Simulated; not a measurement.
The cell is COD entry 2310532, as deposited and not checked against the literature; nothing was relaxed.

An input for TaSe2 and the output that it gave: DFT, PBE, all-electron LAPW, scalar-relativistic.

```yaml
crystal:
  lattice:
    - [3.4300012406, 0.0, 0.0]
    - [-1.7150006203, 2.9704682094, 0.0]
    - [0.0, 0.0, 12.71]
  atoms:
    - { symbol: Ta, position: [0.0, 0.0, 0.25] }
    - { symbol: Ta, position: [0.0, 0.0, 0.75] }
    - { symbol: Se, position: [0.3333333333, 0.6666666667, 0.118] }
    - { symbol: Se, position: [0.6666666667, 0.3333333333, 0.618] }
    - { symbol: Se, position: [0.3333333333, 0.6666666667, 0.382] }
    - { symbol: Se, position: [0.6666666667, 0.3333333333, 0.882] }
kpoints:
  mp_grid: { grid: [7, 7, 2] }
  band_path:
    path:
      - [0.0, 0.0, 0.0]
      - [0.5, 0.0, 0.0]
      - [0.3333333333, 0.3333333333, 0.0]
      - [0.0, 0.0, 0.0]
      - [0.0, 0.0, 0.5]
      - [0.5, 0.0, 0.5]
      - [0.3333333333, 0.3333333333, 0.5]
      - [0.0, 0.0, 0.5]
      - [0.5, 0.0, 0.5]
    npoints: 8
scf:
  occupations: { method: fermi_dirac, width: 0.02 }
hamiltonian:
  xc: pbe
  pseudopotentials: { kind: all_electron, lapw: { basis_error: 0.001 } }
output:
  forces: true
  stress: true
  eigenvalues: true
  populations: true
  dos: { projected: true, de: 0.2, e_range: [-14, 8] }
```

What the program printed:

```
Ta: projections on atomic orbitals take those of the free atom 1s2 2s2 2p6 3s2 3p6 3d10 4s2 4p6 4d10 4f14 5s2 5p6 5d3 6s2, of charge +0.00 (hamiltonian.pseudopotentials.projection_atoms)
Se: projections on atomic orbitals take those of the free atom 1s2 2s2 2p6 3s2 3p6 3d10 4s2 4p4, of charge +0.00 (hamiltonian.pseudopotentials.projection_atoms)
LAPW: plane waves up to 8.808 Å⁻¹, error target 1.0e-3 eV per atom; small_component_spin mean_spin; Se in spheres of 1.229 Å, 24 of its electrons in bands, Dirac shells []; Ta in spheres of 1.366 Å, 43 of its electrons in bands, Dirac shells []
Engine: dft
Pseudopotentials: kind: all_electron
Pseudopotential: Ta, LAPW, valence charge 43, Koelling and Harmon's equation, gaussian nucleus
Pseudopotential: Se, LAPW, valence charge 24, Koelling and Harmon's equation, gaussian nucleus
Functional definition: PBE
  parameter kappa = 0.804
  parameter beta = 0.06672455060314922
  exchange = pbe_x(kappa = kappa, mu = beta*pi^2/3)
  correlation = pbe_c(beta = beta)
Crystal: 6 atoms, lattice volume = 129.498 Å³
Basis set: ecut = 295.57916826394205 eV, 1475 PW (Γ), exchange–correlation at level 2
Bands: 110, of which v1, the nominal top of the filled ones, is band 91 counted from 1 (90 counted from 0)
Symmetry: 24 space group operations
Space group: P63/mmc (ITA 194), of the structure as read, at distance tolerance 5.1e-5 Å
k-points: 16 of 98
Non-local potential: Ta, projectors of the file, none
Non-local potential: Se, projectors of the file, none
Initial density: superposition of atomic densities (chi_scale 0.1, normalization cell, long waves kept (reshape's long-wave potential 0.34 eV rms))
Initial wavefunctions: plane waves of lowest kinetic energy (no species holds an atomic orbital)
Functional: x = pbe(κ = 0.804, μ = 0.2195149727645171), c = pbe(β = 0.06672455060314922)
iter 1 solved again at ethr=8.99e-4 eV; its pass at ethr=1.00e-1 eV (dr2=1.64e0 eV) is discarded
SCF iter   1: F=—  HF=-1113646.289840 eV  |F-HF|=—  |Δ(HF+E_count)|=         —  Δρ=3.06e-2  dr2=1.64e0  ethr=8.99e-4  ⟨swp⟩=2.1  Hψ=10755  notcnv=0
preconditioner: auto → LDOS  [metal: Δε(μ)=0.051 eV  Ē_g=17.627 eV  σ=0.020 eV  W_gap=0.45  n_scr=52 (ndim 8)  ℏωp=25.7 eV  f_vac=0.139  D(μ)=6.26/eV (n_scr^D=64)  β→1.0]
SCF iter   2: F=—  HF=-1113645.834020 eV  |F-HF|=—  |Δ(HF+E_count)|=   4.56e-1  Δρ=1.38e-2  dr2=5.85e-1  ethr=8.99e-4  ⟨swp⟩=3.0  Hψ=5820  notcnv=0
SCF iter   3: F=—  HF=-1113645.810647 eV  |F-HF|=—  |Δ(HF+E_count)|=   2.34e-2  Δρ=7.60e-3  dr2=1.54e-1  ethr=3.21e-4  ⟨swp⟩=3.0  Hψ=5540  notcnv=0
SCF iter   4: F=—  HF=-1113645.695627 eV  |F-HF|=—  |Δ(HF+E_count)|=   1.15e-1  Δρ=4.74e-3  dr2=4.53e-2  ethr=8.47e-5  ⟨swp⟩=2.0  Hψ=5468  notcnv=0
SCF iter   5: F=—  HF=-1113645.683152 eV  |F-HF|=—  |Δ(HF+E_count)|=         —  Δρ=1.68e-3  dr2=8.15e-3  ethr=2.49e-5  ⟨swp⟩=2.0  Hψ=5445  notcnv=0
the basis was enlarged: its passes take 529.2 KiB over the memory plan, 2 of 2 planned eigensolver slots
iter 6 solved again at ethr=4.06e-7 eV; its pass at ethr=4.48e-6 eV (dr2=7.39e-4 eV) is discarded
SCF iter   6: F=—  HF=-1113645.682286 eV  |F-HF|=—  |Δ(HF+E_count)|=   8.67e-4  Δρ=5.15e-4  dr2=7.39e-4  ethr=4.06e-7  ⟨swp⟩=2.0  Hψ=8741  notcnv=0
SCF iter   7: F=—  HF=-1113645.682288 eV  |F-HF|=—  |Δ(HF+E_count)|=   2.57e-6  Δρ=1.59e-4  dr2=3.48e-5  ethr=4.06e-7  ⟨swp⟩=2.0  Hψ=5170  notcnv=0
SCF iter   8: F=—  HF=-1113645.682294 eV  |F-HF|=—  |Δ(HF+E_count)|=   5.79e-6  Δρ=7.78e-5  dr2=4.62e-6  ethr=1.91e-8  ⟨swp⟩=2.0  Hψ=5170  notcnv=0
SCF iter   9: F=—  HF=-1113645.682298 eV  |F-HF|=—  |Δ(HF+E_count)|=   3.75e-6  Δρ=3.49e-5  dr2=6.53e-7  ethr=2.54e-9  ⟨swp⟩=2.6  Hψ=5189  notcnv=0
SCF iter  10: F=-1113645.682299 eV  HF=-1113645.682299 eV  |F-HF|=4.38e-8  |Δ(HF+E_count)|=   1.43e-6  Δρ=6.60e-6  dr2=3.12e-8  ethr=3.59e-10  ⟨swp⟩=3.0  Hψ=5283  notcnv=0
SCF 1 converged in 10 iterations: F = -1113645.682299 eV  dr2 = 3.12e-8
NSCF: frozen V_eff on 65 k-points
SCF converged after 10 iterations
Free energy (F): -1113645.682299 eV
Harris-Foulkes:  -1113645.682299 eV  (|F-HF|=4.38e-8)
Internal energy: -1113645.671376 eV  (E = F + TS)
E sigma→0 (E₀):  -1113645.676838 eV
Entropy (-TS):   -0.010923 eV (-1.821 meV/atom)
Fermi energy:    13.601358 eV
--- Per-component energies (eV) ---
  E_band       = -15101.241528
  E_kinetic    = 1218650.511542
  E_xc         = -26831.928995
  E_electrostatic = -2305464.253923  (all electrons and nuclei)
  E_smearing   = -0.010923  (= −TS)
  E_closure    = 0.000000  (closes the sum)
  E_atoms      = -1113607.427142  (free atoms, spherical and without spin; not in F)
  Σ components = -1113645.682299   (vs F -1113645.682299, Δ=0.00e0)
  Basis errors (estimates in eV, not in F): energy 4.3e-4 per atom: plane waves 3.9e-4 (2.2e-4 summed), levels above the bands 6.2e-240, relativity 5.7e-8, radial functions 4.4e-5, core shells 5.6e-8; eigenvalues (radial functions only) 1.6e-6; not estimated: angular momenta, meshes, grids; target (lapw.basis_error) 1.0e-3; muffin-tin radii Se 1.229 Å, Ta 1.366 Å
--- Forces (eV/Å), atoms counted from 1 ---
  atom   1  Ta    -0.00000000     0.00000000     0.00000000
  atom   2  Ta     0.00000000     0.00000000     0.00000000
  atom   3  Se     0.00000000     0.00000000    -0.07639919
  atom   4  Se     0.00000000    -0.00000000    -0.07639919
  atom   5  Se     0.00000000     0.00000000     0.07639919
  atom   6  Se     0.00000000    -0.00000000     0.07639919
  max |Σ_I F_I| component: 2.31e-18 eV/Å
--- Stress (GPa, compression-positive) ---
        3.121682       0.000000       0.000000
        0.000000       3.121682       0.000000
        0.000000       0.000000       3.178983
  P = ⅓ Tr σ = 3.1408 GPa (31.408 kbar)
--- Band table (eV; the first three rows and the last of 16) ---
  k-point 0: bands = ["-381.8333", "-381.8333", "-381.8333", "-381.8333", "-381.8138", "-381.8138", "-203.3917", "-203.3917", "-203.3917", "-203.3917", "-203.3774", "-203.3774", "-203.3693", "-203.3693", "-203.3693", "-203.3693", "-193.9085", "-193.9085", "-193.9085", "-193.9085", "-133.3838", "-133.3838", "-133.3838", "-133.3838", "-133.3838", "-133.3838", "-133.3838", "-133.3838", "-133.3606", "-133.3606", "-133.3606", "-133.3606", "-54.4103", "-54.4103", "-33.6066", "-33.6066", "-33.6065", "-33.6065", "-33.6062", "-33.6062", "-33.6061", "-33.6061", "-33.5908", "-33.5908", "-33.5906", "-33.5906", "-33.5901", "-33.5901", "-33.5898", "-33.5898", "-33.5838", "-33.5836", "-33.5818", "-33.5816", "-20.9246", "-20.9246", "-20.8445", "-20.8445", "-20.8445", "-20.8445", "-6.2852", "-6.2852", "-6.2635", "-6.2635", "-6.2525", "-6.2525", "-6.2525", "-6.2525", "-6.2519", "-6.2519", "-6.2432", "-6.2432", "-6.2432", "-6.2432", "-0.7140", "-0.3907", "0.3759", "0.8971", "7.3861", "8.6841", "10.7889", "11.6626", "11.6626", "11.7126", "11.7126", "12.7309", "12.7309", "12.7799", "12.7799", "13.5113", "13.8493", "14.9101", "16.7127", "16.7127", "16.8395", "16.8395", "16.9710", "16.9710", "17.0013", "17.0013", "17.9265", "18.6015", "21.0427", "21.4193", "22.7238", "23.8858", "23.8858", "24.0861", "24.0861", "24.2121"]
  k-point 1: bands = ["-381.8333", "-381.8333", "-381.8333", "-381.8333", "-381.8138", "-381.8138", "-203.3917", "-203.3917", "-203.3917", "-203.3917", "-203.3774", "-203.3774", "-203.3693", "-203.3693", "-203.3693", "-203.3693", "-193.9085", "-193.9085", "-193.9085", "-193.9085", "-133.3838", "-133.3838", "-133.3838", "-133.3838", "-133.3838", "-133.3838", "-133.3838", "-133.3838", "-133.3606", "-133.3606", "-133.3606", "-133.3606", "-54.4103", "-54.4103", "-33.6066", "-33.6066", "-33.6066", "-33.6066", "-33.6062", "-33.6062", "-33.6062", "-33.6062", "-33.5907", "-33.5907", "-33.5907", "-33.5907", "-33.5900", "-33.5900", "-33.5900", "-33.5900", "-33.5837", "-33.5837", "-33.5817", "-33.5817", "-20.9246", "-20.9246", "-20.8445", "-20.8445", "-20.8445", "-20.8445", "-6.2852", "-6.2852", "-6.2635", "-6.2635", "-6.2525", "-6.2525", "-6.2525", "-6.2525", "-6.2519", "-6.2519", "-6.2432", "-6.2432", "-6.2432", "-6.2432", "-0.5836", "-0.5836", "0.6641", "0.6641", "7.9077", "7.9077", "11.6869", "11.6869", "11.6869", "11.6869", "11.9761", "11.9761", "12.7563", "12.7563", "12.7563", "12.7563", "14.6725", "14.6725", "16.7571", "16.7571", "16.7571", "16.7571", "17.0058", "17.0058", "17.0058", "17.0058", "18.2955", "18.2955", "21.1567", "21.1567", "23.4856", "23.4856", "23.9449", "23.9449", "23.9449", "23.9449"]
  k-point 2: bands = ["-381.8333", "-381.8333", "-381.8333", "-381.8333", "-381.8138", "-381.8138", "-203.3917", "-203.3917", "-203.3917", "-203.3917", "-203.3774", "-203.3774", "-203.3693", "-203.3693", "-203.3693", "-203.3693", "-193.9085", "-193.9085", "-193.9085", "-193.9085", "-133.3838", "-133.3838", "-133.3838", "-133.3838", "-133.3838", "-133.3838", "-133.3838", "-133.3838", "-133.3606", "-133.3606", "-133.3606", "-133.3606", "-54.4086", "-54.4086", "-33.6065", "-33.6064", "-33.6063", "-33.6062", "-33.6062", "-33.6060", "-33.6058", "-33.6056", "-33.5909", "-33.5909", "-33.5906", "-33.5906", "-33.5903", "-33.5902", "-33.5901", "-33.5898", "-33.5836", "-33.5834", "-33.5816", "-33.5813", "-20.9159", "-20.9158", "-20.8866", "-20.8866", "-20.8542", "-20.8542", "-6.2827", "-6.2827", "-6.2661", "-6.2661", "-6.2538", "-6.2538", "-6.2514", "-6.2514", "-6.2500", "-6.2500", "-6.2446", "-6.2446", "-6.2435", "-6.2435", "-0.4547", "-0.1382", "0.5099", "0.9921", "7.7337", "9.0054", "10.5430", "10.7752", "10.8659", "11.8662", "11.8991", "11.9494", "12.2623", "12.3632", "12.3756", "13.4257", "13.7815", "14.3165", "16.1529", "16.5520", "16.5803", "16.8436", "16.9225", "16.9643", "17.1919", "17.4885", "19.2632", "19.8099", "22.0213", "22.2783", "22.6692", "22.9583", "23.7781", "23.8234", "24.5640", "24.9152"]
  k-point 15: bands = ["-381.8333", "-381.8333", "-381.8333", "-381.8333", "-381.8138", "-381.8138", "-203.3917", "-203.3917", "-203.3917", "-203.3917", "-203.3774", "-203.3774", "-203.3693", "-203.3693", "-203.3693", "-203.3693", "-193.9085", "-193.9085", "-193.9085", "-193.9085", "-133.3838", "-133.3838", "-133.3838", "-133.3838", "-133.3838", "-133.3838", "-133.3838", "-133.3838", "-133.3606", "-133.3606", "-133.3606", "-133.3606", "-54.4007", "-54.4007", "-33.6058", "-33.6058", "-33.6052", "-33.6052", "-33.6045", "-33.6045", "-33.6045", "-33.6045", "-33.5915", "-33.5915", "-33.5910", "-33.5910", "-33.5906", "-33.5906", "-33.5903", "-33.5903", "-33.5824", "-33.5824", "-33.5803", "-33.5803", "-21.0230", "-21.0230", "-20.9606", "-20.9606", "-20.8739", "-20.8739", "-6.2782", "-6.2782", "-6.2705", "-6.2705", "-6.2544", "-6.2544", "-6.2492", "-6.2492", "-6.2483", "-6.2483", "-6.2471", "-6.2471", "-6.2443", "-6.2443", "1.2175", "1.2175", "1.4425", "1.4425", "8.6979", "8.6979", "8.9365", "8.9365", "9.9661", "9.9661", "10.3436", "10.3436", "10.7697", "10.7697", "11.8810", "11.8810", "14.0725", "14.0725", "16.1392", "16.1392", "17.0446", "17.0446", "17.9102", "17.9102", "18.6728", "18.6728", "19.8402", "19.8402", "20.9139", "20.9139", "23.1885", "23.1885", "23.6593", "23.6593", "24.6536", "24.6536"]
--- Löwdin populations: 6 sites ---
  site symbol       q [e]
     0     Ta     72.5442
     1     Ta     72.5442
     2     Se     34.1375
     3     Se     34.1375
     4     Se     34.1375
     5     Se     34.1375
  spilling = 0.001283 (of n_electrons = 282.000000)
```

The run behind this (6 atoms in its input) took 69 s on 2 threads (processor not recorded). The program was a development build.
